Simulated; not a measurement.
MnNi3 (Pm-3m); total moment held at 3.37 μB.

```
Mn Ni
1.0
     3.59300    0.00000    0.00000
     0.00000    3.59300    0.00000
     0.00000    0.00000    3.59300
Mn Ni
1 3
Direct
  0.00000 0.00000 0.00000
  0.00000 0.50000 0.50000
  0.50000 0.00000 0.50000
  0.50000 0.50000 0.00000
```

The geometry is a structure as deposited in COD, held fixed and not relaxed.

Settings: PBE, 8×8×8 k mesh, Fermi–Dirac smearing of 0.03 eV. PAW means the program on its default frozen-core files. Site moments are integrated in spheres about the atoms. Start moments (μB): Mn1 2.197, Ni2 0.391, Ni3 0.391, Ni4 0.391.

Iteration by iteration:

```tsv
iteration	Harris–Foulkes energy less the last (meV)	density residual (eV)	M (μB)	∫|m| (μB)
1	-386.159	1.3e+01	3.3700	3.4075
2	-950.645	3.2e+01	3.3700	3.5193
3	123.329	2.3e+00	3.3700	3.4986
4	161.916	2.7e-01	3.3700	3.5547
5	58.140	8.6e-02	3.3700	3.6243
6	0.017	3.0e-01	3.3700	3.7647
7	115.489	1.1e+00	3.3700	3.9648
8	-20.220	7.0e-01	3.3700	3.8518
9	-9.111	1.9e-01	3.3700	3.8046
10	1.338	1.1e-03	3.3700	3.7979
11	-0.623	1.4e-02	3.3700	3.8136
12	0.053	1.8e-04	3.3700	3.8157
13	0.012	1.0e-05	3.3700	3.8205
14	0.000	5.3e-06	3.3700	3.8215
15	0.000	2.7e-07	3.3700	3.8215
16	0.000	3.4e-07	3.3700	3.8215
17	0.000	4.4e-10	3.3700	3.8215
```

Site moments (μB): Mn1 3.03, Ni2 0.11, Ni3 0.11, Ni4 0.11. Cell moment 3.37 μB.

The runs typed with the search for lower states off end where their start leads. These are results for the start and cell typed. The real compound can order otherwise, in a larger cell, or not at all, since semilocal functionals at zero temperature often overstate magnetism.

Time and hardware: the run behind this (4 atoms in its input) took 4.7 s on 2 threads of Intel Xeon Platinum 8488C (Sapphire Rapids), with a peak memory of 0.46 GiB. Command: `dft run input.yaml --threads 2 --pin off --max-ram 6144MiB --backend cpu --events-out ev --progress --plain --runs-dir out`. The host was shared, so the time is rough. The program was a development build.
